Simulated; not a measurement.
**Which start gave this state of FeSe?**

The cell (4 atoms) is FeSe in the coordinates of a database entry, unrelaxed (space group P4/nmm). Forces or pressure are large there, so the entry is far from the computed equilibrium and may be faulty or of a sample under other conditions, or the chosen U doesn't suit it. Source: COD entry 4329645, which need not be the ambient phase.

```xyz
4
Lattice="3.7790 0.0000 0.0000 0.0000 3.7790 0.0000 0.0000 0.0000 5.5111" Properties=species:S:1:pos:R:3 pbc="T T T"
Se    0.0000    1.8895    1.4632
Se    1.8895    0.0000    4.0479
Fe    0.0000    0.0000    0.0000
Fe    1.8895    1.8895    0.0000
```

Site labels below count the atoms in this order, from 1.

Method: DFT, PBE+U, PAW, plane waves, scalar-relativistic.

```
Hubbard term (Dudarev form) : U − J = 5.3 eV on Fe d, on Löwdin-orthonormalised all-electron atomic orbitals
Plane-wave cutoff           : 420 eV
k-point mesh                : 5×5×4 (Γ-centred)
Occupations                 : Fermi–Dirac smearing, 0.05 eV
```

Site moments are integrals over atomic spheres and don't add up to the total.

A static U favours moments and orbital order; the result depends on U and need not be the measured state.

Plain SCF: the run stops at the first self-consistent solution.

One run gave this history:

```
iteration  Harris–Foulkes energy + 19893 (eV)  largest residual (eV)  M (μB)  absolute moment (μB)
        1                              0.1954               1.06e+00    7.95                  7.99
        2                             -0.0425               7.22e-01    7.89                  7.93
        3                             -0.8167               2.11e-01    7.67                  7.71
        4                             -1.2403               2.21e-01    7.49                  7.52
        5                             -1.4413               2.69e-01    7.73                  7.74
        6                             -1.4247               1.57e-01    7.75                  7.76
        7                             -1.4037               1.18e-02    7.70                  7.71
        8                             -1.4029               2.21e-04    7.69                  7.71
        9                             -1.4031               7.27e-05    7.69                  7.71
       10                             -1.4032               1.77e-05    7.69                  7.70
       11                             -1.4032               1.84e-06    7.69                  7.71
       12                             -1.4032               5.89e-08    7.69                  7.71
```

It ended ferromagnetic, site moments Fe3 3.38, Fe4 3.38 μB, total 7.69 μB per cell, no gap on the k-mesh.

**Question.** These set-ups ended in different states. Which one gave the run above?
A. a moment on one site alone, plain SCF [Fe3 4.00 μB]
B. parallel moments, plain SCF [Fe3 4.00, Fe4 4.00 μB]
C. opposed moments +-, plain SCF [Fe3 4.00, Fe4 -4.00 μB]
D. parallel moments scaled by 0.03, plain SCF [Fe3 0.12, Fe4 0.12 μB]

**Answer.** B. The others ended as follows, with energies against this run: “a moment on one site alone, plain SCF” antiferromagnetic, -80.0 meV/atom; “opposed moments +-, plain SCF” antiferromagnetic, -117 meV/atom; “parallel moments scaled by 0.03, plain SCF” ferromagnetic, +7.3 meV/atom.

Cost: 4 timed runs behind this (inputs of 4 atoms) needed 4.6 to 39 s of wall time each, on 2 threads (processor not recorded). The program was a development build.
